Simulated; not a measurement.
**What is wrong with this input? (Au)**

Someone meant to compute Au with PBE, plane waves and PAW and wrote this input.

```yaml
crystal:
  lattice:
    - [1.411309965, -2.555933025, 0.0]
    - [1.411309965, 2.555933025, 0.0]
    - [0.0, 0.0, 4.89316961]
  atoms:
    - { symbol: Au, position: [0.66532797, 0.33467203, 0.25] }
    - { symbol: Au, position: [0.33467203, 0.66532797, 0.75] }
basis:
  ecutwfc: 420
kpoints:
  mp_grid: { grid: [16, 16, 10] }
hamiltonian:
  xc: pbe
scf:
  occupations: { method: gaussian, width: 0.1 }
output:
  forces: true
  stress: true
  eigenvalues: true
magnetization:
  spin_orbit: true
```

The program printed:

```text
Error: inconsistent input (magnetization.spin_orbit, magnetization.noncollinear): true requires noncollinear: true — spin–orbit coupling acts on 2-spinor wavefunctions; set both flags
```

**Question.** What is the cause?
A. A charge on a gapped cell under fixed occupations
B. Spin-orbit coupling without non-collinear spin
C. A smearing wider than the gap allows
D. Starting moments without spin polarisation
E. Fixed occupations on a metal

**Answer.** B. The coupling acts on two-component spinors. The cure is the spin-orbit key removed, as no coupling was intended (to keep it, non-collinear spin must be switched on).

Fix:

```diff
-magnetization:
-  spin_orbit: true
```

Result of the mended run: a pressure of 3.16 GPa, no gap.

This form isn't the element's structure at ambient conditions.